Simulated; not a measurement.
# MgZnO2: what symmetry allows forces and stress to be

```xyz
4
Lattice="3.3057 0.0000 0.0000 -1.6529 2.8628 0.0000 0.0000 0.0000 5.2091" Properties=species:S:1:pos:R:3 pbc="T T T"
Mg    0.0000    1.9085    2.5876
Zn    1.6529    0.9543    0.0166
O     0.0000    2.1335    4.5982
O     1.6529    0.9543    2.0281
```

Theory: DFT PBE, scalar-relativistic, plane waves, PAW.

Cutoff 420 eV; k points 9×9×6 on the computed 4-atom cell (Γ-centred); Gaussian smearing, width 0.02 eV; no spin polarisation.

This distorted cell has space group Cm, with 2 operations.

Without a calculation: in which directions can each atom feel a force?

A force must be left unchanged by every operation that keeps its atom in place, so it lies in the space that those operations leave fixed. Atoms that the group maps onto each other feel forces of one size.
```
atom site symmetry operations at the site equivalent to atom allowed force (Cartesian)
 Mg1              m                       2                   1  in the plane normal to (1.00, 0.00, 0.00)
 Zn2              m                       2                   2  in the plane normal to (1.00, 0.00, 0.00)
  O3              m                       2                   3  in the plane normal to (1.00, 0.00, 0.00)
  O4              m                       2                   4  in the plane normal to (1.00, 0.00, 0.00)
```

That leaves 8 independent force components of 12, tied by 2 conditions that the forces sum to zero, so 6 remain. A relaxation in this cell that keeps the symmetry moves the atoms in these directions alone.

And the stress tensor?

It must be invariant under the point group, which leaves 4 independent components: xz, xy vanish.

Do the computed values obey this?

Yes. Forces (eV/Å):
```
Mg1  0.000  0.121  0.079
Zn2  0.000  2.249  0.559
O3   0.000 -2.560 -0.621
O4   0.000  0.191 -0.016
```

Stress (GPa, compression positive, xx yy zz yz xz xy): -3.76 8.82 0.38 4.66 0.00 0.00. The program imposes the same operations on density, forces and stress, so this confirms the analysis and is no independent test of the calculation.

Cost: the PBE single point behind this (4 atoms in its input) took 11 s on one thread (processor not recorded). Launch command: `dft run input.yaml --threads 1 --pin off --max-ram 1331MiB --backend cpu --events-out ev --progress --plain --runs-dir out`. The program was a development build.
